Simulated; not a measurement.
# Gradients around a point defect in KBr with Be replacing K

Defect: Be replacing K, cell charge +1, 54 atoms; a supercell of KBr (rock salt type, Fm-3m) built from a structure deposited in the COD, with the ions relaxed around the defect (PBE).

Space group Fm-3m (No. 225); a = 19.8000 Å.

| site | Wyckoff | site symmetry | x | y | z |
| --- | --- | --- | --- | --- | --- |
| Be | 4a | m-3m | 0.0000 | 0.0000 | 0.0000 |
| K2 | 48h | m.m2 | 0.1648 | 0.1648 | 0.0000 |
| K5 | 32f | .3m | 0.3327 | 0.1673 | 0.1673 |
| K15 | 24e | 4m.m | 0.5000 | 0.5000 | 0.3341 |
| Br28 | 32f | .3m | 0.1660 | 0.1660 | 0.1660 |
| Br30 | 24e | 4m.m | 0.5000 | 0.5000 | 0.1296 |
| Br32 | 48i | m.m2 | 0.5000 | 0.3335 | 0.3335 |
| Br41 | 4b | m-3m | 0.5000 | 0.5000 | 0.5000 |

One atom of each set is listed; the run and its k-mesh use a cell of 54 atoms with edges of 14.00, 14.00, 14.00 Å.

All values are calculated (DFT, PBE, plane waves and PAW, scalar-relativistic, 420 eV cutoff, Γ-centred 2×2×2 k-points, Fermi–Dirac smearing 0.01 eV, cell charge +1), not measured.

V_zz is the principal component of the electric field gradient with the largest magnitude, η = (V_xx − V_yy)/V_zz and C_Q = eQV_zz/h.

Moments used: Q(9Be) = 52.88 mb; Q(79Br) = 308.7 mb; Q(39K) = 60.30 mb.

**Question.** What gradients do the nuclei at and around the defect feel?

**Answer.** The run is not spin-polarised.

```
site  atoms alike  distance (Å)  to the next image (Å)  V_zz (10²¹ V/m²)     η  C_Q (MHz)
  Be            1          0.00                  14.00              0.00     –          0
Br30            6          2.57                  12.32             18.26  0.00        136
  K2           12          4.61                   9.39              1.01  0.21       1.48
Br28            8          5.69                   9.91            -0.088  0.00     -0.658
 K15            6          6.62                  10.43              1.34  0.00       1.96
Br32           12          7.38                   7.38              1.90  0.15       14.2
  K5            8          8.08                   8.08             0.030  0.00      0.044
Br41            1          9.90                   9.90              0.00     –          0
```

In the pure host every site is cubic and has no gradient, so all of these come from the defect and its images; values under about 0.05 can also be noise of the relaxation.

The impurity has 6 Br at 2.57 Å.

The defect repeats with the cell of 54 atoms, so it feels its images. Br32, K5 and Br41 lie about as near to a second image as to the first, so V_zz and η there (zeros too) aren't those beside a lone defect. The relaxation keeps the site symmetry m-3m of the start, so the impurity can't leave its site; a start off the site could end lower. A uniform background compensates the cell's charge.

The run behind this (54 atoms in its input) needed 3.2 min of wall time on 4 threads of Arm Neoverse V1, with a peak memory of 7.1 GiB. Launch command: `dft run input.yaml --threads 4 --pin off --max-ram 8192MiB --backend cpu --events-out ev --progress --plain --runs-dir out`. The machine was shared, so the time is rough. The program was a development build.
